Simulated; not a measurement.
HfO$_{2}$: from supercell energies to defect levels (Co on the Hf site)

The calculation used DFT PBEsol, scalar-relativistic, plane waves, PAW. Settings: 420 eV cutoff, 2×2×2 k-mesh, shifted by half a step, Gaussian smearing of 0.01 eV, collinear spin.

Host crystal, relaxed:

```xyz
6
Lattice="4.8301 0.0000 0.0000 0.0000 4.8301 0.0000 0.0000 0.0000 3.2097" Properties=species:S:1:pos:R:3 pbc="T T T"
Hf    0.0000    0.0000    0.0000
Hf    2.4151    2.4151    1.6049
O     0.9417    3.8884    1.6049
O     1.4733    1.4733    0.0000
O     3.3568    3.3568    0.0000
O     3.8884    0.9417    1.6049
```

The Co on the Hf site was set at (0.000, 0.000, 0.000) of the host cell, in a supercell of 48 sites (599 Å³), relaxed at fixed cell in each charge q. The host's Kohn–Sham gap is 3.89 eV and its static dielectric constant 28.6 (mean). For each charge: the supercell's free energy over the neutral one with q electrons exchanged at the valence band top, F(q) − F(0) + qE_v; the image-charge term; and the term that aligns the potential far from the defect with the host's.

Spin-orbit coupling is left out, which matters for the bands and energies of heavy elements.

| q | F(q) − F(0) + qE_v (eV) | image charge (eV) | alignment (eV) |
| --- | --- | --- | --- |
| +1 | 0.277 | 0.086 | -0.481 |
| 0 | 0.000 | 0.000 | 0.000 |
| -1 | 0.717 | 0.086 | 0.388 |

Add the terms and find the levels between neighbouring charges, ε(q/q′) = [A(q′) − A(q)]/(q − q′), with and without the two corrections.

A(q): -0.118 eV for +1, 0.000 eV for 0, 1.191 eV for -1.
```
 level corrected (eV over E_v) uncorrected (eV)
(+1/0)                     0.12             -0.28
(0/-1)                     1.19              0.72
```

As a check, a point charge in a simple cubic cell of this volume has q²αe²/(2εL) = 0.085 q² eV (e² = 14.40 eV Å, α = 2.837, L = 8.43 Å); the shape of the real cell and the anisotropy of ε can change it somewhat. The term grows as q², so it pushes donor levels down and acceptor levels up. The program doubts the alignment for q = -1, so levels beside it are uncertain by about that term.

Which of these charges is lowest with the Fermi level at the valence band top, at mid-gap and at the conduction band bottom?

The line A(q) + qE_F that lies lowest gives the charge: +1 at E_F = 0.00 eV, -1 at E_F = 1.95 eV, -1 at E_F = 3.89 eV. Charges beyond those computed could lie lower near the band edges.

The neutral defect forms at 9.44 eV with atoms taken from and returned to the elements. What are the formation energies at those three Fermi levels, and what share of sites would hold the defect at 1200 K with E_F at mid-gap, if the host still stood at that temperature?

E_f = E_f(0) + A(q) + qE_F = 9.33, 8.69, 6.74 eV. In the dilute limit the share is exp(−E_f/k_BT) = exp(−8.689/0.1034) = 3.2×10⁻³⁷, leaving out degeneracy and vibrational entropy. Both elements stand at their elemental potentials, a limit that the host or competing compounds often put out of reach. The small cell and the narrow Kohn–Sham gap leave errors of tenths of an eV or more, which change the share by orders of magnitude.

Cost: 7 of the runs behind this (inputs of 2 to 48 atoms) needed 4.8 s to 5.3 min of wall time each (median 40 s), on 1 to 4 threads of AMD EPYC 7B13 (Zen 3) or AMD EPYC 9B14 (Zen 4), where recorded. Among them: PBEsol single point, 11 s on 4 threads; PBEsol relaxation (3 runs), 4.1 to 5.3 min each on 4 threads. Launch command of the longest: `dft run input.yaml --threads 4 --pin off --max-ram 10240MiB --backend cpu --events-out ev --progress --plain --runs-dir out`. This isn't a like-for-like benchmark. Some machines were shared, so the times are rough. The program was a development build.
